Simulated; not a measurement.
**NbB₂: frozen-core PAW against all-electron methods**

```
Nb B
1.0
     3.17100    0.00000    0.00000
    -1.58550    2.74616    0.00000
     0.00000    0.00000    3.33413
Nb B
1 2
Direct
  0.00000 0.00000 0.00000
  0.33333 0.66667 0.50000
  0.66667 0.33333 0.50000
```

Atoms are numbered in the order listed.

Conventional cell: a = 3.171 Å, b = 3.171 Å, c = 3.334 Å, α = 90.00°, β = 90.00°, γ = 120.00°. Nb (atom 1) is surrounded by 12 B at 2.48 Å. B (atom 2) is surrounded by 3 B at 1.83 Å.

The cell comes from COD entry 1510778, which wasn't checked; take it as a given geometry. The listed cell was then made from it by scaling, straining or moving an atom.

Spin polarisation is left out, and whether a magnetic state lies lower isn't shown here.

Levels of theory: DFT, PBEsol, PAW with the program's default frozen-core files, scalar-relativistic; DFT, PBEsol, all-electron PAW with datasets made for the crystal, scalar-relativistic; DFT, PBEsol, all-electron LAPW, scalar-relativistic.

For PAW: a Γ-centred 15×15×13 k mesh, Fermi–Dirac smearing of 0.08 eV, cutoff 420 eV, no spin polarisation; the PAW files were made with PBE, and the program remakes their frozen cores for this functional. The crystal-made all-electron datasets (AE datasets) take a cutoff of 320 eV at this cell. LAPW targets a basis error of 1 meV/atom. The runs share mesh, smearing and spin set-up. Plane-wave (PAW) pressures include the program's estimate of the Pulay term.

Stress and pressure are positive in compression.

The change that made this cell: volume scaled by 1.06.

Spin–orbit coupling is left out, which moves gradients at and beside heavy atoms by some per cent and at worst by a factor of two.

In a metal, gradients converge slowly with the k mesh: the values move by tens of per cent from one mesh to another, at times in sign, so only the comparison on one mesh counts.

```json
{"quantity": "pressure (GPa)", "PAW": "-16.63", "AE datasets": "-16.66", "LAPW": "-16.66"}
{"quantity": "stress xx (GPa)", "PAW": "-18.14", "AE datasets": "-18.19", "LAPW": "-18.19"}
{"quantity": "stress zz (GPa)", "PAW": "-13.59", "AE datasets": "-13.60", "LAPW": "-13.61"}
{"quantity": "largest principal field gradient Vzz at Nb1 (10²¹ V/m²)", "PAW": "4.15", "AE datasets": "4.13", "LAPW": "–"}
```

Run times: 3 timed runs behind this (inputs of 3 atoms) took 5.7 to 39 s of wall time each, on one thread of Arm Neoverse V1. Launch command: `dft run input.yaml --threads 1 --pin off --max-ram 4096MiB --backend cpu --events-out ev --progress --plain --runs-dir out`. The hosts were shared, and the program was a development build.
